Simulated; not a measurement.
Input and command of a calculation (plane waves; scalar-relativistic PAW potentials unless the input names others):

```yaml
crystal:
  lattice:
    - [4.37972819, 0.0, 0.0]
    - [0.0, -4.37972819, 0.0]
    - [0.0, 0.0, -4.37972819]
  atoms:
    - { symbol: Si, position: [0.015103022, 0.0016133821, 0.0119616719] }
    - { symbol: Si, position: [0.4941534789, 0.5138102556, -0.0201765057] }
    - { symbol: Si, position: [0.4981460923, -0.0100506349, 0.4923687308] }
    - { symbol: Si, position: [0.0123706782, 0.4850627975, 0.5069019267] }
    - { symbol: C, position: [0.7352006373, 0.7570278946, 0.7449929169] }
    - { symbol: C, position: [0.2378593897, 0.2674354572, 0.7749234247] }
    - { symbol: C, position: [0.2820974325, 0.7448677912, 0.2215604528] }
    - { symbol: C, position: [0.725069269, 0.2402330568, 0.2674673818] }
basis:
  ecutwfc: 420
kpoints:
  mp_grid: { grid: [6, 5, 7] }
hamiltonian:
  xc: pbe
scf:
  occupations: { method: gaussian, width: 0.05 }
  max_iter: 50
output:
  forces: true
  eigenvalues: true
  stress: true
```

```bash
dft run input.yaml --threads 2 --pin off --max-ram 5120MiB --backend cpu --events-out ev --progress --plain --runs-dir out
```

Abridged log:
```
Pseudopotentials: kind: paw
Pseudopotential: Si, paw, valence charge 4, recommended cutoff 420 eV (normal)
Pseudopotential: C, paw, valence charge 4, recommended cutoff 420 eV (normal)
Functional definition: PBE
Crystal: 8 atoms, lattice volume = 84.012 Å³
Basis set: ecut = 420 eV, 1647 PW (Γ), exchange–correlation on 60×60×60 points (8 copies of the dense FFT grid, shifted against one another)
Bands: 24, of which v1, the nominal top of the filled ones, is band 16 counted from 1 (15 counted from 0)
Symmetry: 1 space group operations
Space group: P1 (ITA 1), of the structure as read, at distance tolerance 4.4e-5 Å
k-points: 106 of 210 (time reversal used)
Initial density: superposition of atomic densities (neutral atoms: chi_scale 0, normalization atom), corrected by the library's trained network
Initial wavefunctions: pseudopotential atomic-orbital guess
Functional: x = pbe(κ = 0.804, μ = 0.21951497), c = pbe(β = 0.06672455)
SCF iter   1: F=—  HF=-3547.217316 eV  |F-HF|=—  |Δ(HF+E_count)|=         —  Δρ=2.73e-3  dr2=7.08e-3  ethr=1.77e-3  ⟨swp⟩=6.7  Hψ=14693  notcnv=0  defer=10
SCF iter   2: F=—  HF=-3547.217246 eV  |F-HF|=—  |Δ(HF+E_count)|=   6.93e-5  Δρ=1.15e-3  dr2=8.73e-4  ethr=2.21e-5  ⟨swp⟩=2.5  Hψ=4785  notcnv=0  defer=63
SCF iter   3: F=—  HF=-3547.217385 eV  |F-HF|=—  |Δ(HF+E_count)|=   1.38e-4  Δρ=4.04e-4  dr2=1.14e-4  ethr=2.73e-6  ⟨swp⟩=2.0  Hψ=3881  notcnv=0  defer=1
automatic band count: iteration 3 solves 23 bands in place of 24: the levels show a gap, and the empty bands left out lie too high to hold charge; the band table lists the bands solved (type scf.n_extra_bands for more)
SCF iter   4: F=—  HF=-3547.217415 eV  |F-HF|=—  |Δ(HF+E_count)|=   3.09e-5  Δρ=5.88e-5  dr2=2.63e-6  ethr=3.56e-7  ⟨swp⟩=2.2  Hψ=3664  notcnv=0  defer=1
SCF iter   5: F=—  HF=-3547.217399 eV  |F-HF|=—  |Δ(HF+E_count)|=   1.66e-5  Δρ=1.47e-5  dr2=1.92e-7  ethr=8.23e-9  ⟨swp⟩=2.0  Hψ=3794  notcnv=0  defer=1
SCF iter   6: F=-3547.217399 eV  HF=-3547.217399 eV  |F-HF|=4.46e-9  |Δ(HF+E_count)|=   2.65e-8  Δρ=4.83e-6  dr2=1.84e-8  ethr=3.13e-10  ⟨swp⟩=8.9  Hψ=11470  notcnv=0
SCF 1 converged in 6 iterations: F = -3547.217399 eV  dr2 = 1.84e-8
SCF converged after 6 iterations
Free energy (F): -3547.217399 eV
Harris-Foulkes:  -3547.217399 eV  (|F-HF|=4.46e-9)
Internal energy: -3547.217399 eV  (E = F + TS)
E sigma→0 (E₀):  -3547.217399 eV
Fermi energy:    9.970000 eV
--- Forces (eV/Å), atoms counted from 1 ---
  atom   1  Si    -2.58180686     0.07633777     0.19314175
  atom   2  Si     2.57669839     2.19762798    -0.98869087
  atom   3  Si    -0.61692368    -0.58738156    -1.12386254
  atom   4  Si    -2.13779889    -1.45886155     1.33521312
  atom   5  C      2.71292700     0.27212975     0.04420787
  atom   6  C      0.65652116     2.07424321     1.99547235
  atom   7  C     -3.48627044    -0.98735433    -3.31232204
  atom   8  C      2.87666072    -1.58676739     1.85683609
--- Stress (GPa, compression-positive) ---
        3.133572      -0.924505       0.511348
       -0.924508       6.349968      -1.338438
        0.511343      -1.338434       5.300953
  P = ⅓ Tr σ = 4.9282 GPa (49.282 kbar)
```

One setting here is unusual or wrong in general: a mesh that breaks the symmetry (kpoints.mp_grid.grid: [6, 6, 6] → [6, 5, 7]). For this cell it did little harm to the result: the run converged in 6 SCF iterations (reference: 6) with an energy at zero smearing 0.01 meV/atom below the reference's, pressure 4.93 GPa, largest force 4.909 eV/Å, gap on the mesh 0.80 eV. A reference run from the same start on usual settings converged with pressure 4.93 GPa, largest force 4.909 eV/Å, gap on the mesh 0.80 eV.

Time: 23 s on 2 threads of Intel(R) Xeon(R) Processor @ 2.50GHz (Skylake/Cascade Lake) (shared host), peak memory 0.44 GiB.